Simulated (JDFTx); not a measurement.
Crystal: HfS2.

```
Hf S
1.0
     3.63966    0.00000    0.00000
    -1.81983    3.15204    0.00000
     0.00000    0.00000    6.05556
Hf S
1 2
Direct
  0.00000 0.00000 0.00000
  0.33333 0.66667 0.23605
  0.66667 0.33333 0.76395
```

The cell is a database's computed one.

```yaml
Program: JDFTx 1.7.0 (patched build)
Task: relaxation of cell and atoms
Functional: PBE
Dispersion: D3(BJ)
Potentials_or_basis: PseudoDojo-SR-PBE-0.5-standard
Cutoff: 789 eV
Density_cutoff: 6313 eV
k_mesh: 8 × 8 × 5
Occupations: fermi-dirac, width 0.05 eV
Spin: no spin polarisation
```

At the start: pressure -0.6 GPa; volume 23.16 Å³/atom.

Task: How do energy, volume and symmetry change on relaxing?

Result: Over 17 steps the energy falls by 9.4 meV/atom and the volume is 21.66 Å³/atom (-6.5 %); space group P-3m1 (No. 164, to 0.05 Å).

Step by step:
| step | energy change (eV) | largest force (eV/Å) | pressure (GPa) | volume (Å³) |
| --- | --- | --- | --- | --- |
| 1 | 0.0000 | 0.2092 | -0.64 | 69.47 |
| 2 | -0.0029 | 0.1461 | -0.86 | 69.37 |
| 3 | -0.0110 | 0.0736 | -0.68 | 68.51 |
| 4 | -0.0159 | 0.1791 | 0.43 | 67.18 |
| 5 | -0.0190 | 0.1568 | 1.12 | 65.69 |
| 6 | -0.0202 | 0.3128 | -1.69 | 65.34 |
| 7 | -0.0260 | 0.0174 | -0.17 | 65.75 |
| 8 | -0.0261 | 0.0118 | -0.05 | 65.77 |
| 9 | -0.0268 | 0.0092 | -0.11 | 65.68 |
| 10 | -0.0272 | 0.0899 | 0.35 | 65.29 |
| 11 | -0.0273 | 0.1081 | 0.49 | 65.01 |
| 12 | -0.0258 | 0.1798 | 0.87 | 64.86 |
| 13 | -0.0266 | 0.1471 | 0.69 | 64.90 |
| 14 | -0.0281 | 0.0357 | 0.09 | 65.02 |
| 15 | -0.0282 | 0.0114 | -0.02 | 65.03 |
| 16 | -0.0282 | 0.0047 | -0.04 | 65.01 |
| 17 | -0.0282 | 0.0030 | -0.02 | 64.98 |

Final structure:
```cif
data_structure
_symmetry_space_group_name_H-M 'P 1'
_symmetry_Int_Tables_number 1
_cell_length_a 3.6061
_cell_length_b 3.6061
_cell_length_c 5.7700
_cell_angle_alpha 90.000
_cell_angle_beta 90.000
_cell_angle_gamma 120.000
_cell_volume 64.98
loop_
_atom_site_label
_atom_site_type_symbol
_atom_site_fract_x
_atom_site_fract_y
_atom_site_fract_z
_atom_site_occupancy
Hf1 Hf 0.00000 0.00000 0.00000 1
S1 S 0.33333 0.66667 0.25207 1
S2 S 0.66667 0.33333 0.74793 1
```

Caveat: the plane waves are those of the starting cell, so after so large a change of volume the result is rough.

Cost: the PBE+D3(BJ) cell relaxation behind this (3 atoms in its input) needed 32 min (wall time) on one thread of Arm Neoverse V1. The command was `jdftx -c 1 -i HfS2.in -o HfS2.out`. The host was shared with other jobs, which can slow a run.
